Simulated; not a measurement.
Density of states of Fe3Si

```cif
data_structure
_symmetry_space_group_name_H-M 'Fm-3m'
_symmetry_Int_Tables_number 225
_cell_length_a 5.6550
_cell_length_b 5.6550
_cell_length_c 5.6550
_cell_angle_alpha 90.000
_cell_angle_beta 90.000
_cell_angle_gamma 90.000
_cell_volume 180.84
loop_
_atom_site_label
_atom_site_type_symbol
_atom_site_symmetry_multiplicity
_atom_site_Wyckoff_symbol
_atom_site_fract_x
_atom_site_fract_y
_atom_site_fract_z
_atom_site_occupancy
Fe1 Fe 4 b 0.50000 0.00000 0.00000 1
Fe2 Fe 8 c 0.25000 0.75000 0.75000 1
Si1 Si 4 a 0.00000 0.00000 0.00000 1
```

The runs use the primitive cell with vectors (0.000, 2.828, 2.828), (2.828, 0.000, 2.828), (2.828, 2.828, 0.000) Å, to which the k mesh refers.

It takes space group Fm-3m (No. 225, cubic). Conventional cell: a = 5.655 Å, b = 5.655 Å, c = 5.655 Å, α = 90.00°, β = 90.00°, γ = 90.00°. Fe (site symmetry m-3m) is surrounded by 8 Fe at 2.45 Å. Fe (site symmetry -43m) has 4 Fe at 2.45 Å and 4 Si at 2.45 Å as nearest neighbours. Si (site symmetry m-3m) is surrounded by 8 Fe at 2.45 Å.

The cell comes from COD entry 9015110, which wasn't checked; take it as a given geometry. It is an old determination, and later ones may differ.

Other magnetic orders may lie lower; this is the state that the run reached.

These are results of an electronic-structure code, DFT, PBE, all-electron LAPW, scalar-relativistic, not measurements.

Settings: a Γ-centred 10×10×10 k mesh, Fermi–Dirac smearing of 0.03 eV, basis error target 1 meV/atom, spin-polarised from start moments Fe1 3, Fe2 3, Fe3 3 μB, ending with a cell moment of 5.15 μB.

Task: Which of the resolved shells contributes most within 0.3 eV of the Fermi level?

Result: Fe 3d, with 91 % of all states there; Si 3p follows with 4 %.

Task: Where is the centre of the filled Fe 3d states between -14 eV and the top of the filled states?

Result: -2.19 eV from the Fermi level.

Task: Tabulate the density of states.

Result: States per eV and cell, averaged over 0.4 eV, from -9.8 to 5.6 eV, with energies (bin centres) from the Fermi level; empty bins are left out. The partial columns, the largest 5 alone, are projections on Löwdin-orthogonalised atomic shells (those that the program's projection atoms carry: the occupied ones and, for some elements, an empty d or f shell; other empty shells have no column), summed over atoms of an element and both spins. Weights on diffuse s and p shells depend on that basis and aren't pure angular character.
```
E (eV)  spin-up  spin-down  Fe 3d  Si 3p  Fe 4s  Si 3s  Fe 3p
  -9.7     0.33       0.33   0.03   0.03   0.26   0.31   0.00
  -9.3     0.56       0.54   0.09   0.04   0.33   0.62   0.01
  -8.9     0.93       0.76   0.25   0.03   0.27   1.12   0.01
  -8.5     0.10       0.29   0.07   0.00   0.02   0.28   0.00
  -6.9     0.06       0.01   0.01   0.03   0.03   0.00   0.00
  -6.5     0.53       0.20   0.12   0.33   0.24   0.03   0.01
  -6.1     1.32       0.89   0.53   0.94   0.57   0.12   0.01
  -5.7     0.41       0.85   0.36   0.52   0.25   0.10   0.01
  -5.3     0.78       0.36   0.46   0.42   0.19   0.05   0.01
  -4.9     1.52       0.59   1.11   0.69   0.25   0.03   0.01
  -4.5     2.10       0.65   1.57   0.86   0.27   0.02   0.01
  -4.1     1.20       0.91   1.17   0.60   0.29   0.01   0.01
  -3.7     2.32       2.63   3.19   1.25   0.42   0.01   0.02
  -3.3     4.85       0.41   4.72   0.35   0.08   0.01   0.01
  -2.9     2.93       1.28   3.25   0.58   0.20   0.03   0.01
  -2.5     1.75       1.64   2.85   0.19   0.16   0.02   0.01
  -2.1     2.45       2.58   4.52   0.21   0.09   0.04   0.01
  -1.7     4.44       4.40   8.21   0.22   0.09   0.04   0.01
  -1.3     5.21       2.17   6.84   0.21   0.07   0.04   0.01
  -0.9     1.35       2.10   3.20   0.07   0.04   0.02   0.00
  -0.5     4.38       2.95   7.00   0.09   0.09   0.02   0.00
  -0.1     1.46       1.97   3.17   0.10   0.08   0.01   0.00
   0.3     1.32       1.00   1.95   0.20   0.09   0.02   0.00
   0.7     1.01       1.25   1.86   0.22   0.09   0.03   0.00
   1.1     0.80       5.20   5.49   0.27   0.09   0.05   0.00
   1.5     0.69       5.19   5.34   0.28   0.10   0.06   0.00
   1.9     0.59       1.73   1.64   0.39   0.13   0.05   0.00
   2.3     0.52       1.09   0.95   0.37   0.10   0.07   0.00
   2.7     0.43       0.88   0.69   0.36   0.08   0.07   0.00
   3.1     0.32       0.75   0.51   0.33   0.06   0.07   0.00
   3.5     0.17       0.63   0.34   0.26   0.05   0.07   0.00
   3.9     0.27       0.40   0.22   0.16   0.12   0.08   0.00
   4.3     1.25       0.28   0.32   0.19   0.52   0.23   0.00
   4.7     0.87       0.65   0.27   0.16   0.50   0.24   0.00
   5.1     0.50       1.34   0.38   0.13   0.66   0.24   0.00
   5.5     1.08       0.42   0.21   0.18   0.43   0.06   0.00
```

The run behind this (4 atoms in its input) took 4.9 min of wall time on one thread of AMD EPYC 7R13 (Zen 3), with a peak memory of 0.82 GiB. The command was `dft run input.yaml --threads 1 --pin off --max-ram 6144MiB --backend cpu --events-out ev --progress --plain --runs-dir out`. The host was shared, so the time is rough. The program was a development build.
